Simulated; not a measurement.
Mo2N, 3 atoms in the cell. Symmetry: R-3m, No. 166, trigonal system. Conventional cell: a = 2.882 Å, b = 2.882 Å, c = 15.006 Å, α = 90.00°, β = 90.00°, γ = 120.00°. Mo (site symmetry 3m) has 3 N at 2.15 Å as nearest neighbours. N (site symmetry -3m) is surrounded by 6 Mo at 2.15 Å. The cell comes from a database or a generator and needn't be the stable form of this composition.

| Item | Value |
| --- | --- |
| Program | unnamed code |
| Task | band structure |
| Functional | PBEsol |
| Potentials or basis | built-in PAW earlier set |
| Cutoff | 870 eV (not typed: the program's choice for these potentials) |
| k mesh | 11 × 11 × 11 |
| Occupations | fermi-dirac, width 0.05 eV |
| Spin | no spin polarisation |
| Path | [["G", "L", "B1"], ["B", "Z", "G", "X"], ["Q", "F", "P1", "Z"], ["L", "P"]] |
| Points for each segment of the path | 14 |

Potentials or basis: built-in PAW earlier set.

Run with:

```console
$ dft run input.yaml --threads 2 --pin off --max-ram 5632MiB --backend cpu --events-out ev --progress --plain --runs-dir out
```

Hardware: 2 threads of AMD EPYC (Zen 3), on a shared host.

How long does it take, and how much memory?

Run time: 36 s on 2 threads of AMD EPYC (Zen 3), on a shared host, peak memory 0.57 GiB. Counts: scf iterations 8, plane waves 2071, k points 146, bands 24.
